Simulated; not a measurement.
# Ca3C3Cl2: do the settings matter for the field gradients?

Cell: a computed structure from the Materials Project (it need not be an observed phase).

Space group Cmcm (No. 63); a = 3.8405, b = 13.4200, c = 11.5230 Å.

| site | Wyckoff | site symmetry | x | y | z |
| --- | --- | --- | --- | --- | --- |
| Ca1 | 8f | m.. | 0.5000 | 0.8440 | 0.5611 |
| Ca5 | 4c | m2m | 0.5000 | 0.3790 | 0.2500 |
| C7 | 8f | m.. | 0.5000 | 0.2327 | 0.6354 |
| C11 | 4c | m2m | 0.5000 | 0.7573 | 0.2500 |
| Cl13 | 4c | m2m | 0.5000 | 0.9707 | 0.7500 |
| Cl15 | 4a | 2/m.. | 0.0000 | 0.0000 | 0.0000 |

One atom of each set is listed; the run and its k-mesh use a cell of 16 atoms with edges of 6.98, 6.98, 11.52 Å.

Reference run. All values are calculated (DFT, PBE, plane waves and PAW (field gradients read without the response of the frozen cores, which leaves them typically 4 to 6 % off), scalar-relativistic, 420 eV cutoff, Γ-centred 9×9×3 k-points, Fermi–Dirac smearing 0.05 eV), not measured.

Problem. The input is changed as follows: `scf.n_extra_bands`: not typed → 8; `hamiltonian.xc`: pbe → r2scan. What happens to V_zz (10²¹ V/m²) and η?

Solution. 

| site | V_zz reference | η reference | V_zz changed | η changed |
| --- | --- | --- | --- | --- |
| Ca1 | -1.62 | 0.83 | -1.65 | 0.80 |
| Ca5 | -1.63 | 0.65 | -1.76 | 0.75 |
| C7 | -1.64 | 0.01 | -1.60 | 0.04 |
| C11 | -4.23 | 0.04 | -4.54 | 0.03 |
| Cl13 | 2.51 | 0.17 | 2.36 | 0.28 |
| Cl15 | 3.28 | 0.84 | 3.18 | 0.87 |

The largest change of V_zz is on C11, from -4.23 to -4.54. In per cent, |V_zz| changes by +2 to +8 on Ca, -2 to +7 on C, -6 to -3 on Cl (all sites that start above 0.5). The cutoff that the program takes moves with it, from 420 to 500 eV. SCF iterations: 7 and 7.

On the reference run: The largest force is 0.3 eV/Å, so the atoms aren't at the calculated equilibrium and relaxing them would move these values.

Cost: of two timed runs behind this (inputs of 16 atoms), the shorter took 56 s of wall time and the longer 1.7 min, on one thread of Intel Xeon 6975P-C (Granite Rapids). Launch command: `dft run input.yaml --threads 1 --pin off --max-ram 3072MiB --backend cpu --events-out ev --progress --plain --runs-dir out`. The hosts were shared, and the program was a development build.
